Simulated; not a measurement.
**Au: the effect of functional**

Crystal: Au.

```
Au
1.0
     1.42988   -2.58957    0.00000
     1.42988    2.58957    0.00000
     0.00000    0.00000    4.95756
Au
2
Direct
  0.33467 0.66533 0.25000
  0.66533 0.33467 0.75000
```

This isn't the form of Au at room conditions, which is fcc.

The cell isn't the ideal one: volume scaled by 1.04.

Alike in all runs:

- Program: an electronic-structure code
- Task: single point
- Potentials or basis: all-electron LAPW, scalar-relativistic
- Cutoff: 253 eV (chosen from the basis error)
- Basis error allowed: 0.001 eV/atom
- k mesh: 11 × 11 × 6
- Occupations: fermi-dirac, width 0.05 eV
- Spin: no spin polarisation

```csv
functional,pressure (GPa)
LDA,?
PBEsol,-10.2
r2SCAN,-5.6
```

Problem. What does the run with functional LDA give?

Solution. Pressure -14.3 GPa.

Cost: 3 timed runs behind this (inputs of 2 atoms) took 1.8 to 2.3 min of wall time each, on one thread of Intel Xeon at 2.5 GHz (Skylake/Cascade Lake). The hosts were shared with other jobs. The program was a development build.
